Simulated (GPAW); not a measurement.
A run of GPAW 26.7.0 is set up as follows.

The input run.py:

```python
from ase import Atoms
from ase.calculators.mixing import SumCalculator
from ase.filters import FrechetCellFilter
from ase.io import write
from ase.optimize import BFGS
from dftd3.ase import DFTD3
from gpaw import GPAW, PW

atoms = Atoms(['Te', 'Mg'],
              cell=[[0.0, 3.2319988239, 3.2319988239],
                    [3.2319988239, 0.0, 3.2319988239],
                    [3.2319988239, 3.2319988239, 0.0]],
              scaled_positions=[[0.25, 0.25, 0.25],
                                [0.0, 0.0, 0.0]],
              pbc=True)

calc = GPAW(mode=PW(800),
            xc='RPBE',
            kpts={'size': (7, 7, 7), 'gamma': True},
            occupations={'name': 'fermi-dirac', 'width': 0.05},
            nbands=16,
            convergence={'density': 1e-05, 'forces': 0.0001},
            maxiter=150,
            txt='gpaw.txt')
atoms.calc = SumCalculator([calc, DFTD3(method='rpbe', damping='d3bj')])
opt = BFGS(FrechetCellFilter(atoms), trajectory='relax.traj', logfile='-')
done = opt.run(fmax=0.02, steps=60)
calc.write('gs.gpw')
write('result.traj', atoms)
print('Converged:', done)
print('Cell:', atoms.cell.cellpar().round(4))
print('Volume:', round(atoms.get_volume(), 4))
print(atoms.get_scaled_positions().round(5))
```

Potentials or basis: the program's PAW data sets (release 1.2.1) made for this functional, pw.

Command:

```console
$ OMP_NUM_THREADS=1 python run.py
```

Question: What does it give for the space group after relaxing (to 0.05 Å)?

Answer: F-43m (No. 216).

Question: Estimate the relaxed volume.

Answer: 29.36 Å³/atom.

Final structure:
```cif
data_structure
_symmetry_space_group_name_H-M 'P 1'
_symmetry_Int_Tables_number 1
_cell_length_a 4.3626
_cell_length_b 4.3626
_cell_length_c 4.3626
_cell_angle_alpha 60.000
_cell_angle_beta 60.000
_cell_angle_gamma 60.000
_cell_volume 58.71
loop_
_atom_site_label
_atom_site_type_symbol
_atom_site_fract_x
_atom_site_fract_y
_atom_site_fract_z
_atom_site_occupancy
Te1 Te 0.25000 0.25000 0.25000 1
Mg1 Mg 0.00000 0.00000 0.00000 1
```

Caveat: the real-space grid changes only in steps as the cell moves.

The RPBE+D3(BJ) cell relaxation behind this (2 atoms in its input) took 81 s of wall time on one thread of Arm Neoverse V1. The host was shared with other jobs, which can slow a run.
